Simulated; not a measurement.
**TaCo3: which magnetic state is lowest?**

Method: DFT r2SCAN, scalar-relativistic, plane waves, PAW.

```
Ta Co
1.0
     3.67000    0.00000    0.00000
     0.00000    3.67000    0.00000
     0.00000    0.00000    3.67000
Ta Co
1 3
Direct
  0.00000 0.00000 0.00000
  0.00000 0.50000 0.50000
  0.50000 0.00000 0.50000
  0.50000 0.50000 0.00000
```

The plane-wave cutoff is 500 eV. The Γ-centred k-mesh is 12×12×12 and the occupation rule is Gaussian smearing, 0.1 eV. The list of starting moments (μB, in atom order) is 0 4.5 4.5 4.5 and the check for lower electronic states after the SCF is off.

All runs keep this geometry, which isn't relaxed for the lowest state (largest force there 0.000 eV/Å, pressure -9.6 GPa) and needn't be a stable compound; relaxing each order would shift the differences by some 20 meV/atom, going by the pressures and a bulk modulus of about 150 GPa. Spin–orbit coupling is left out, which for heavy magnetic ions can matter as much as these differences. r2SCAN tends to overstate moments in metals, so a weak moment here may be absent in the real material. Site moments are spin moments in atom-centred spheres that scale with the neighbour distance. The states are those that the runs reached from these starts; a lower one can exist. No antiferromagnetic start is among these.

Problem. Order the starts by the energy of the state that they reach, lowest first.
A. large parallel starting moments
B. no spin

Solution. A (0.00 meV/atom), B (37.4 meV/atom).

```csv
start,ends,energy above lowest (meV/atom),site moments (μB),gap on mesh (eV),P (GPa)
no spin,non-magnetic,37.4,none over 0.05,metal,-13.7
large parallel starting moments,ferrimagnetic,0.00,"Ta -0.33, Co +0.88 (×3)",metal,-9.6
```

Cost: 2 runs of about 3.1 core-minutes in all, on Arm Neoverse V1 (shared hosts).